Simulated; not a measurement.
# Cu: checking an input

Cu is taken as a measured crystal structure (space group Fm-3m), 1 atom in the cell. Source: COD entry 4313207; the sample's temperature and pressure aren't taken into account, and it need not be the stable phase.

Theory: DFT, PBE, PAW, plane waves, scalar-relativistic.

```yaml
crystal:
  lattice:
    - [0.0, 1.79564, 1.79564]
    - [1.79564, 0.0, 1.79564]
    - [1.79564, 1.79564, 0.0]
  atoms:
    - { symbol: Cu, position: [0.0, 0.0, 0.0] }
hamiltonian:
  xc: pbe
  pseudopotentials: { kind: paw }
basis:
  ecutwfc: 420
kpoints:
  mp_grid: { grid: [13, 13, 13] }
scf:
  occupations: { method: fixed }
  lower_state_search: "off"
  max_iter: 50
output:
  forces: true
  stress: true
```

Command:
```sh
dft run input.yaml --threads 2 --pin off --max-ram 5120MiB --backend cpu --events-out ev --progress --plain --runs-dir out
```

Machine: 2 threads of Intel(R) Xeon(R) Processor @ 2.50GHz (Skylake/Cascade Lake), with other jobs on the host.

Does the program run this input?

No, it refuses it: inconsistent input (scf.occupations.method, magnetization): a σ = 0 step fill (method: fixed, or a smearing width below the step floor) cannot realise an odd electron count (19) without a locked total moment — the per-k integer fill puts the same N_el/2 bands in each spin channel; set magnetization.spin_polarized: true with magnetization.spin_locking.lock_magnetization: hard and an odd magnetization.initial_magnetization (the unpaired electron then fills one channel), or use a smearing method with a finite width, such as fermi_dirac

What has to change?

The setting at fault is “fixed occupations”: with Fermi–Dirac smearing of 0.1 eV and the automatic number of bands the same cell converges in 6 iterations, with no gap on the k-mesh. Changes that cure it: Fermi–Dirac smearing of 0.1 eV (6 iterations).
